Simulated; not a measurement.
Property card for CrClO

All numbers below come from DFT PBEsol, scalar-relativistic, plane waves, PAW.

Plane waves to 420 eV, a k mesh through Γ of 12×10×6 on the computed 6-atom cell and Gaussian smearing (0.02 eV); collinear spin from starting moments 2.61 2.61 0 0 0 0 μB.

The structure is relaxed at this level of theory with its symmetry kept. Whether it is the stable form of this composition wasn't checked.

```xyz
6
Lattice="3.1608 0.0000 0.0000 0.0000 3.8331 0.0000 0.0000 0.0000 8.1131" Properties=species:S:1:pos:R:3 pbc="T T T"
Cr    0.0000    0.0000    0.8410
Cr    1.5804    1.9166    7.2721
Cl    0.0000    1.9166    5.5933
Cl    1.5804    0.0000    2.5199
O     1.5804    0.0000    7.7049
O     0.0000    1.9166    0.4082
```

Question: Formation energy from the elements' standard states (uncorrected)?

Answer: -1.600 eV/atom.

Question: Kohn–Sham band gap?

Answer: 0.58 eV, indirect from Z to (0.307, 0.000, -0.500).

Question: Löwdin character of the top 1 eV of the valence band?

Answer: Cr 3d 74 %, Cl 3p 12 %, O 2p 10 %.

Question: Löwdin character of the lowest 1 eV of the conduction band?

Answer: Cr 3d 76 %, O 2p 10 %, Cl 3p 9 % (semilocal functionals without a Hubbard U place empty 3d levels too low).

Question: Electron masses at the edge by Cartesian direction of the standard setting (m_e; degenerate bands sorted by energy; no spin-orbit coupling)?

Answer: x: 1.4; y: 0.70; z: 4.2.

Question: Hole masses at the edge by Cartesian direction of the standard setting (m_e; degenerate bands sorted by energy; no spin-orbit coupling)?

Answer: x: 3.0; y: 0.33; z: 4.1.

Question: Bader charges (e)?

Answer: Cr (2 in the cell) 1.65, Cl (2 in the cell) -0.52, O (2 in the cell) -1.13.

Question: Total moment?

Answer: 6.00 μB per cell.

Question: Site moments (μB; atoms counted from 1 over the whole cell)?

Answer: Cr (atom 1) 2.38, Cr (atom 2) 2.38.

Each cell of CrClO holds layers, and where no dispersion correction was added their binding is poorly described.

Only this magnetic start was tried.

Cost: 8 runs of about 37 core-minutes in all, on Intel Xeon Platinum 8488C (Sapphire Rapids) (shared hosts).